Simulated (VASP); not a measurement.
A run of VASP 6.6.1:

File INCAR:

```
SYSTEM = CsH
ALGO     = Normal         ! electronic algorithm
EDIFF    = 1E-7           ! SCF threshold, eV
EDIFFG   = -0.03          ! ionic threshold
ENCUT    = 600            ! plane-wave cutoff, eV
GGA      = PE             ! functional
IBRION   = 2              ! ionic algorithm
ISIF     = 3              ! what is computed and relaxed
ISMEAR   = -1             ! smearing method
LASPH    = .TRUE.         ! aspherical terms in the spheres
LCHARG   = .FALSE.        ! write CHGCAR
LREAL    = .FALSE.        ! projectors in reciprocal space
LWAVE    = .FALSE.        ! write WAVECAR
NELM     = 100            ! most SCF steps
NSW      = 80             ! ionic steps
PREC     = Accurate       ! precision mode
PSTRESS  = 300.0        
SIGMA    = 0.01           ! smearing width, eV
```

KPOINTS

```
k-points
0
G
  4 4 4
  0 0 0
```

POSCAR

```
CsH
1.0
    3.8184090000      0.0000000000      0.0000000000
    0.0000000000      3.8184090000      0.0000000000
    0.0000000000      0.0000000000      3.8184090000
Cs H
1 1
Direct
    0.0000000000      0.0000000000      0.0000000000
    0.5000000000      0.5000000000      0.5000000000
```

Potentials or basis: VASP PAW PBE potentials, release 64 (Cs_sv, H).

Command:

```console
$ cat potpaw_PBE.64/Cs_sv/POTCAR potpaw_PBE.64/H/POTCAR > POTCAR
$ mpirun -np 1 vasp_std > vasp.out
```

Hardware: 1 thread of Intel(R) Xeon(R) Platinum 8488C (Sapphire Rapids), with other jobs on the host.

Estimate the wall time of this run.

It took 21 s on 1 thread of Intel(R) Xeon(R) Platinum 8488C (Sapphire Rapids), on a shared host, peak memory 0.18 GiB. Counts: scf iterations 63, k points 10, ion steps 7.
